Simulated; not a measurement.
**GdFeC2 (Amm2): majority and minority states**

Geometry: a structure from the Materials Project; nothing is relaxed.

Settings: PBEsol, 9×9×9 k mesh, Fermi–Dirac smearing of 0.05 eV. LAPW is all-electron LAPW. Site moments are integrated in spheres about the atoms. DFT+U (Dudarev's form): U = 3.0 eV on Gd f.

The input and its command:

```yaml
crystal:
  lattice:
    - [3.69569261, 0.0, 0.0]
    - [0.0, 2.27622308, 2.99267128]
    - [0.0, -2.27622308, 2.99267128]
  atoms:
    - { symbol: Gd, position: [0.0, 0.9937042, 0.9937042], spin: 7.0 }
    - { symbol: Fe, position: [0.5, 0.39068256, 0.39068256], spin: -3.0 }
    - { symbol: C, position: [0.5, 0.546202, 0.85440875] }
    - { symbol: C, position: [0.5, 0.85440875, 0.546202] }
magnetization:
  spin_polarized: true
kpoints:
  mp_grid: { grid: [9, 9, 9] }
scf:
  occupations: { method: fermi_dirac, width: 0.05 }
hamiltonian:
  xc: pbesol
  pseudopotentials: { kind: all_electron, lapw: { basis_error: 0.001 } }
  hubbard: { sites: [{ species: Gd, l: f, u_eff: 3 }] }
output:
  forces: true
  stress: true
  eigenvalues: true
  hubbard: { sites: [{ species: Gd, l: f }, { species: Fe, l: d }] }
  populations: true
  dos: { projected: true, de: 0.1, e_range: [-10, 8] }
```

Command: `dft run input.yaml --threads 2 --pin off --max-ram 6144MiB --backend cpu --events-out ev --progress --plain --runs-dir out`

Density of states, smoothed by a Gaussian of 0.15 eV:

```
E − E_F (eV)  majority (states/eV/cell)  minority (states/eV/cell)
       -7.00                       0.12                       0.09
       -6.60                       0.46                       0.29
       -6.20                       5.18                       0.55
       -5.80                      12.23                       0.73
       -5.40                       1.42                       1.45
       -5.00                       1.63                       1.46
       -4.60                       1.54                       1.70
       -4.20                       1.41                       1.09
       -3.80                       0.50                       0.14
       -3.40                       0.02                       0.02
       -3.00                       0.02                       0.51
       -2.60                       0.58                       1.95
       -2.20                       2.07                       2.70
       -1.80                       1.91                       1.87
       -1.40                       1.21                       1.72
       -1.00                       1.49                       1.51
       -0.60                       1.07                       1.58
       -0.20                       1.64                       0.73
        0.20                       1.84                       0.66
        0.60                       1.13                       0.67
        1.00                       1.12                       0.67
        1.40                       0.73                       0.71
        1.80                       0.48                       2.50
        2.20                       0.99                      11.63
        2.60                       1.10                       3.76
        3.00                       1.28                       1.65
        3.40                       0.94                       1.29
        3.80                       0.96                       0.82
        4.20                       1.34                       0.75
```

Task: What spin moment does the cell carry?

Result: 5.97 μB. Site moments (μB): Gd1 6.89, Fe2 -1.12, C3 -0.01, C4 -0.01.

Löwdin populations of d and f shells (filled inner shells left out):

| shell | up | down |
| --- | --- | --- |
| Gd1 5d | 1.17 | 0.95 |
| Gd1 4f | 6.99 | 0.07 |
| Fe2 3d | 2.83 | 3.99 |

Further occupied bands lie below the window, the nearest with its top at -7.1 eV.

Spin–orbit coupling is left out although heavy atoms are present. With open f shells a run can end in a state that isn't the lowest. These are results for the start and cell typed. The real compound can order otherwise, in a larger cell, or not at all, since semilocal functionals without spin fluctuations often overstate magnetism; near a collapse of the moment, mesh and smearing move it by tens of per cent.

The run behind this (4 atoms in its input) took 10 min on 2 threads of Arm Neoverse V2, with a peak memory of 1.9 GiB. The host was shared with other jobs. The program was a development build.
